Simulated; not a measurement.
Structure: an 8-atom cell of KCNO (Ima2) from a materials database, at its r2SCAN minimum. It is orthorhombic, Ima2 (No. 46); conventional cell a = 6.934 Å, b = 6.030 Å, c = 6.095 Å, 15.93 Å³ an atom. Around K lie 4 O at 2.90–2.94 Å and 4 N at 2.90–2.91 Å; around C lie 1 N at 1.19 Å and 1 O at 1.22 Å; around N lie 1 C at 1.19 Å and 4 K at 2.90–2.91 Å; around O lie 1 C at 1.22 Å and 4 K at 2.90–2.94 Å.

4 runs of a plane-wave code on this cell differ in the functional (and in the settings that go with it). Levels are in eV from each run's valence top; v1 is the last filled band, c1 the first empty one.

Run A, mean stress +3.0 GPa (compression positive):
```
point     v2     v1    c1    c2
    Γ  -0.35  -0.11  4.93  7.28
    X  -0.21   0.00  6.17  6.70
   U₂  -0.22  -0.04  6.23  6.71
   Λ₀  -0.21  -0.03  6.22  6.70
```

Run B, mean stress 0.0 GPa (compression positive):
```
point     v2     v1    c1    c2
    Γ  -0.36  -0.10  5.42  7.83
    X  -0.21   0.00  6.68  7.23
   U₂  -0.22  -0.04  6.74  7.23
   Λ₀  -0.21  -0.03  6.73  7.23
```

Run C, mean stress -0.1 GPa (compression positive):
```
point     v2     v1    c1    c2
    Γ  -0.37  -0.11  7.13  9.79
    X  -0.21   0.00  8.52  8.99
   U₂  -0.22  -0.04  8.58  8.99
   Λ₀  -0.21  -0.03  8.58  8.99
```

Run D, mean stress 0.0 GPa (compression positive):
```
point     v2     v1    c1    c2
    Γ  -0.36  -0.11  6.36  9.00
    X  -0.21   0.00  7.74  8.22
   U₂  -0.22  -0.04  7.81  8.22
   Λ₀  -0.21  -0.03  7.80  8.22
```

Q: Match the runs to PBE, r2SCAN, HSE06, PBE0.

A: A is PBE, B is r2SCAN, C is PBE0, D is HSE06. In order of the gap: PBE 4.93, r2SCAN 5.42, HSE06 6.36, PBE0 7.13 eV.

(Simulation; spin polarisation is off.)

The program warns that its thresholds are loose for a hybrid's stress.

The meshes of the hybrids are coarse, so their gaps aren't converged to the digits shown.

Wall time of the runs with 8 atoms in the input: PBE band structure, 4.6 s; r2SCAN single point, 5.8 s; PBE relaxation, 19 s; r2SCAN relaxation, 30 s; HSE06 single point, 47 s; PBE0 single point, 48 s. They ran on 4 threads of Intel Xeon 6975P-C (Granite Rapids). Launch command: `dft run input.yaml --threads 4 --pin off --max-ram 5529MiB --backend cpu --events-out ev --progress --plain --runs-dir out`. This isn't a like-for-like benchmark. The hosts were shared, and the program was a development build.
